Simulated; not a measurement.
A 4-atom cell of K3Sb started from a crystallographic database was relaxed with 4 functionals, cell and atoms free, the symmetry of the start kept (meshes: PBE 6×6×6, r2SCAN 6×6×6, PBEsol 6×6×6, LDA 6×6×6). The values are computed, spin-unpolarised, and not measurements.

The PBEsol result:
```
K Sb
1.0
     0.00000    4.19529    4.19529
     4.19529    0.00000    4.19529
     4.19529    4.19529    0.00000
K Sb
3 1
Cartesian
  4.1953 4.1953 4.1953
  6.2929 6.2929 6.2929
  2.0976 2.0976 2.0976
  0.0000 0.0000 0.0000
```

Space group Fm-3m (No. 225), cubic; a = 8.391 Å in the conventional setting, 36.92 Å³ an atom. K is surrounded by 8 K at 3.63 Å and 6 Sb at 4.20 Å; K is surrounded by 4 Sb at 3.63 Å and 4 K at 3.63 Å; Sb is surrounded by 14 K at 3.63–4.20 Å.

**Question.** Order the functionals by the relaxed volume, smallest first.
A. r2SCAN
B. LDA
C. PBE
D. PBEsol

**Answer.** B (34.35 Å³/atom), D (36.92 Å³/atom), A (37.70 Å³/atom), C (39.13 Å³/atom).

**Question.** What lattice does r2SCAN give?

**Answer.** a = 8.449 Å; the volume differs by +2.1 % from PBEsol's. Around K lie 8 K at 3.66 Å and 6 Sb at 4.22 Å; around K lie 4 Sb at 3.66 Å and 4 K at 3.66 Å; around Sb lie 14 K at 3.66–4.22 Å.

**Question.** What lattice does PBE give?

**Answer.** a = 8.555 Å; the volume differs by +6.0 % from PBEsol's. K is surrounded by 8 K at 3.70 Å and 6 Sb at 4.28 Å; K is surrounded by 4 Sb at 3.70 Å and 4 K at 3.70 Å; Sb is surrounded by 14 K at 3.70–4.28 Å.

**Question.** Held at the r2SCAN cell, what mean stress do LDA and PBE find, and does its sign point to their own minimum?

**Answer.** Yes. LDA -1.31 GPa, and its relaxed volume is -8.9 % from r2SCAN's; PBE +0.53 GPa, and its relaxed volume is +3.8 % from r2SCAN's. Compression counts positive, so a positive stress asks for a larger cell.

Wall-clock times with 4 atoms in the input: LDA single point, 2.6 s; PBE band structure, 5.8 s; PBEsol relaxation, 8.8 s; PBE relaxation, 8.9 s; LDA relaxation, 9.8 s; r2SCAN relaxation, 23 s. They ran on 2 threads of Intel Xeon Platinum 8375C (Ice Lake). Launch command: `dft run input.yaml --threads 2 --pin off --max-ram 2211MiB --backend cpu --events-out ev --progress --plain --runs-dir out`. This isn't a like-for-like benchmark. The hosts were shared, and the program was a development build.
